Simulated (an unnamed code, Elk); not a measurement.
# Response of BeSe to small distortions

```
Be Se
1.0
     0.00000    2.53500    2.53500
     2.53500    0.00000    2.53500
     2.53500    2.53500    0.00000
Be Se
1 1
Cartesian
  0.0000 0.0000 0.0000
  3.8025 3.8025 3.8025
```

Atom numbers follow the list: Be1, Se2.

The cell comes from COD entry 9008837, which wasn't checked; take it as a given geometry. It differs from other determinations.

Level of theory: DFT, PBE, all-electron APW+lo, Dirac cores, scalar-relativistic bands (Elk 11.2.3 with local patches).

The runs use a Γ-centred 8×8×8 k mesh, Fermi–Dirac smearing of 0.0136 eV, R·Kmax = 8 on the mean sphere radius, lmax = 10, no spin polarisation; the unnamed code's LAPW agrees with Elk's plain run of this crystal within 0.15 eV in the gap (where the two part, Elk's levels and gaps are left out).

Semilocal functionals give too small gaps.

x, y and z are the Cartesian axes of the cell as listed; fractional coordinates follow a strain, and an engineering shear is twice the off-diagonal strain component.

Vzz stands for the principal value of largest size of the field-gradient tensor, whatever its axis.

**Question.** With this change (atom 1 (Be) moved by (0.0404, 0.0404, 0.0404) Å), what becomes of the field gradients and gap?

**Answer.** Vzz in 10²¹ V/m²: Be1 0 → 0.13 (η = 0.00), Se2 0 → -0.45 (η = 0.00); gap on the k mesh 2.54 → 2.27 eV.

**Question.** With this change (z strained by +4 % at fixed volume), what becomes of the field gradients and gap?

**Answer.** Vzz in 10²¹ V/m²: Be1 0 → -0.07 (η = 0.00), Se2 0 → 2.66 (η = 0.00); gap on the k mesh 2.54 → 2.27 eV.

**Question.** With this change (z strained by -4 % at fixed volume), what becomes of the field gradients and gap?

**Answer.** Vzz in 10²¹ V/m²: Be1 0 → 0.07 (η = 0.00), Se2 0 → -2.32 (η = 0.00); gap on the k mesh 2.54 → 2.05 eV.

With equal xy, yz and zx engineering shear strains of -3 %: Vzz in 10²¹ V/m²: Be1 0 → -0.12 (η = 0.00), Se2 0 → -3.08 (η = 0.00); gap on the k mesh 2.54 → 2.41 eV.

**Question.** With this change (equal xy, yz and zx engineering shear strains of -1 %), what becomes of the field gradients and gap?

**Answer.** Vzz in 10²¹ V/m²: Be1 0 → -0.04 (η = 0.00), Se2 0 → -1.00 (η = 0.00); gap on the k mesh 2.54 → 2.49 eV.

**Question.** With this change (equal xy, yz and zx engineering shear strains of +2 %), what becomes of the field gradients and gap?

**Answer.** Vzz in 10²¹ V/m²: Be1 0 → 0.08 (η = 0.00), Se2 0 → 1.93 (η = 0.00); gap on the k mesh 2.54 → 2.48 eV.

**Question.** With this change (equal xy, yz and zx engineering shear strains of -2 %), what becomes of the field gradients and gap?

**Answer.** Vzz in 10²¹ V/m²: Be1 0 → -0.08 (η = 0.00), Se2 0 → -2.03 (η = 0.00); gap on the k mesh 2.54 → 2.45 eV.

**Question.** With this change (equal xy, yz and zx engineering shear strains of +3 %), what becomes of the field gradients and gap?

**Answer.** Vzz in 10²¹ V/m²: Be1 0 → 0.12 (η = 0.00), Se2 0 → 2.87 (η = 0.00); gap on the k mesh 2.54 → 2.44 eV.

Wall time of the runs with 2 atoms in the input: unnamed code, 12 s. They ran on one thread of various Arm Neoverse and Intel Xeon processors (where recorded). Each time covers all that its run computed. Some hosts were shared, and the unnamed code was a development build.
